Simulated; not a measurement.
## AlO2H (Pmn2_1) by several functionals

All numbers come from a PAW code. Calculated for a static, non-magnetic cell.

Structure: AlO2H (started from an entry of an open crystallographic database) with hydrogen sites as listed, at its r2SCAN minimum. It is orthorhombic, Pmn2_1 (No. 31); conventional cell a = 2.832 Å, b = 4.226 Å, c = 4.714 Å, 7.05 Å³ an atom. Al is surrounded by 6 O at 1.86–2.04 Å; H is surrounded by 2 O at 1.02–1.54 Å; O is surrounded by 1 H at 1.54 Å and 3 Al at 1.86 Å; O is surrounded by 1 H at 1.02 Å and 3 Al at 1.96–2.04 Å.

```cif
data_structure
_symmetry_space_group_name_H-M 'Pmn2_1'
_symmetry_Int_Tables_number 31
_cell_length_a 2.8322
_cell_length_b 4.2260
_cell_length_c 4.7141
_cell_angle_alpha 90.000
_cell_angle_beta 90.000
_cell_angle_gamma 90.000
_cell_volume 56.42
loop_
_atom_site_label
_atom_site_type_symbol
_atom_site_symmetry_multiplicity
_atom_site_Wyckoff_symbol
_atom_site_fract_x
_atom_site_fract_y
_atom_site_fract_z
_atom_site_occupancy
Al1 Al 2 a 0.00000 0.72359 0.99919 1
H1 H 2 a 0.00000 0.80673 0.48157 1
O1 O 2 a 0.00000 0.50082 0.65790 1
O2 O 2 a 0.00000 0.00086 0.35374 1
```

Relaxed lattice by functional, symmetry kept:
```json
{"functional": "PBE", "k mesh": "8×6×6", "a (Å)": "2.863", "b (Å)": "4.267", "c (Å)": "4.771", "volume (Å³/atom)": "7.28"}
{"functional": "r2SCAN", "k mesh": "8×6×6", "a (Å)": "2.832", "b (Å)": "4.226", "c (Å)": "4.714", "volume (Å³/atom)": "7.05"}
```

Gaps on the r2SCAN cell, each the least over its mesh and the special points:

| level | k mesh | gap (eV) | kind | edges | least direct gap (eV) |
| --- | --- | --- | --- | --- | --- |
| PBE | 10×6×6 | 6.01 | direct | Γ | 6.01 |
| r2SCAN | 10×6×6 | 6.86 | indirect | Y–Γ (0.91) → Γ | 6.86 |
| HSE06 | 6×4×4 | 7.86 | indirect | Y–Γ (0.91) → Γ | 7.86 |
| PBE0 | 6×4×4 | 8.61 | indirect | Y–Γ (0.91) → Γ | 8.61 |

PBE: smearing of 0.02 eV; the others have fixed occupations.
Wave cutoffs: 420 eV, 500 eV (r2SCAN).
Points off the special ones are mesh points or PBE's searched band edges, reused at the other levels.

With HSE06 the valence top lies at Y–Γ (0.91 of the way from Y) and the conduction bottom at Γ, 7.864 eV higher; the smallest vertical gap, at Γ, is 7.864 eV. Least and direct gap differ so little that the kind isn't settled.

r2SCAN covers 46 % of the step from PBE to HSE06. Direct and least gap lie within 0.04 eV at some levels, so the kind of gap isn't settled.

r2SCAN (ground state on 8×6×4): The clamped-ion dielectric constant comes out as 2.90, 3.12 and 3.00 along x, y and z. Born charges, averaged over directions: Al +2.98, H +0.80, O -1.98 to -1.80 e.

The meshes of the hybrids are coarse, so their gaps aren't converged to the digits shown.

Timing: 7 timed runs behind this (inputs of 8 atoms) took 9.8 s to 1.8 min of wall time each (median 61 s), on 2 threads of AMD EPYC 7R13 (Zen 3), plus one NVIDIA H100 GPU for 2 of the runs. Of these: PBE band structure, 9.8 s on 2 threads; r2SCAN single point, 14 s on 2 threads; PBE relaxation, 45 s on 2 threads; r2SCAN relaxation, 61 s on 2 threads; HSE06 single point, 73 s on one NVIDIA H100 GPU, with 2 threads; PBE0 single point, 92 s on one NVIDIA H100 GPU, with 2 threads. Launch command of the longest: `dft run input.yaml --threads 2 --pin off --max-ram 29491MiB --backend cpu --events-out ev --progress --plain --runs-dir out`. The times give a sense of scale, and aren't a controlled comparison. The hosts were shared with other jobs. The program was a development build.
